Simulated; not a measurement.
## Point defect: B interstitial in Te2W

Method: DFT PBE+D3(BJ), scalar-relativistic, plane waves, PAW. Settings: 420 eV cutoff, 3×3×2 k-mesh, shifted by half a step, Gaussian smearing of 0.01 eV, collinear spin in charge 0, +2 alone.

Host crystal, relaxed:

```yaml
crystal:
  lattice:
    - [3.49990, 0.00000, 0.00000]
    - [-1.74995, 3.03100, 0.00000]
    - [0.00000, 0.00000, 13.74281]
  atoms:
    - { symbol: Te, position: [0.33333, 0.66667, 0.88284] }
    - { symbol: Te, position: [0.66667, 0.33333, 0.11716] }
    - { symbol: Te, position: [0.66667, 0.33333, 0.38284] }
    - { symbol: Te, position: [0.33333, 0.66667, 0.61716] }
    - { symbol: W, position: [0.33333, 0.66667, 0.25000] }
    - { symbol: W, position: [0.66667, 0.33333, 0.75000] }
```

Supercell of 24 atoms, rows in host cell vectors: -2 0 0; 0 -2 0; 0 0 1. Atoms relax at the host's cell from a start displaced at random by 0.06 Å near the defect, so other minima may exist. The cell is small, so energies carry finite-size errors of tenths of an eV. The host's Kohn–Sham gap is 0.69 eV. Atoms are taken from and returned to the elements' standard states. Charged cells are corrected for image charges with the computed static dielectric tensor (mean 17.6) and aligned with the host's potential at far atoms (alignment terms reach 0.45 eV; the program doubts the alignment in some charges, where it is up to 0.45 eV). No band-filling term is added, and the Fermi level counts from the host's valence band top.

Spin-orbit coupling is left out, which matters for the bands and energies of heavy elements. Starting moments were lost in some runs.

Defect: B interstitial set at (0.000, 0.000, 0.179) of the host cell. In charges +3, +2, +1, 0 some atom moved by up to 1.0 Å, so the relaxed defect can differ in kind from the start. Before relaxation its nearest neighbours are 3 Te at 2.19 Å, 3 W at 2.25 Å.

```json
{"charge": "+3", "E_f at the valence band top (eV)": "0.87", "over the neutral state (eV)": "-0.26", "moment (μB)": "0.00", "largest move (Å)": "1.03", "atoms near the site": "1 W at 2.11 Å, 1 W at 2.25 Å, 1 W at 2.26 Å, 2 Te at 2.55 Å, 2 Te at 2.56 Å"}
{"charge": "+2", "E_f at the valence band top (eV)": "0.99", "over the neutral state (eV)": "-0.14", "moment (μB)": "0.10", "largest move (Å)": "0.99", "atoms near the site": "2 W at 2.26 Å, 1 W at 2.28 Å, 2 Te at 2.67 Å, 4 Te at 2.70 Å"}
{"charge": "+1", "E_f at the valence band top (eV)": "0.97", "over the neutral state (eV)": "-0.17", "moment (μB)": "0.00", "largest move (Å)": "0.98", "atoms near the site": "3 W at 2.27 Å, 5 Te at 2.69 Å, 1 Te at 2.70 Å"}
{"charge": "0", "E_f at the valence band top (eV)": "1.13", "over the neutral state (eV)": "0.00", "moment (μB)": "0.11", "largest move (Å)": "1.00", "atoms near the site": "1 W at 2.18 Å, 1 W at 2.21 Å, 1 W at 2.40 Å, 2 Te at 2.54 Å, 2 Te at 2.75 Å, 2 Te at 2.80 Å"}
```

Among the charges computed the stable one is +3 at the valence band top, changing to +1 at 0.05 eV, changing to 0 at 0.17 eV. In charge +2 the extra carrier would gain by moving to a band edge of the host, so it isn't bound in the gap. In charge +3, +2, +1, 0 the cell has partly filled bands: a level of the defect may be part filled, the carrier may sit in the host's bands, or levels may cross between the k points, so transitions that involve it are doubtful. Without the alignment that the program doubts, the level (+3/+2) would lie at -0.34 eV, outside the gap, so these runs don't decide whether the defect changes charge there. Other sites of the defect weren't tried. Fractional moments come from partly filled bands of the small cell.

Wall time of the runs, where recorded: PBE+D3(BJ) single point (24 atoms), 5.5 s on 4 threads of AMD EPYC 7R43 (Zen 3); PBE+D3(BJ) relaxation (4 runs, 25 atoms), 74 s to 9 min each on 4 threads of AMD EPYC 9R45 (Zen 5). Launch command: `dft run input.yaml --threads 4 --pin off --max-ram 10240MiB --backend cpu --events-out ev --progress --plain --runs-dir out`. Each time covers all that its run computed. The machines were shared, and the program was a development build.
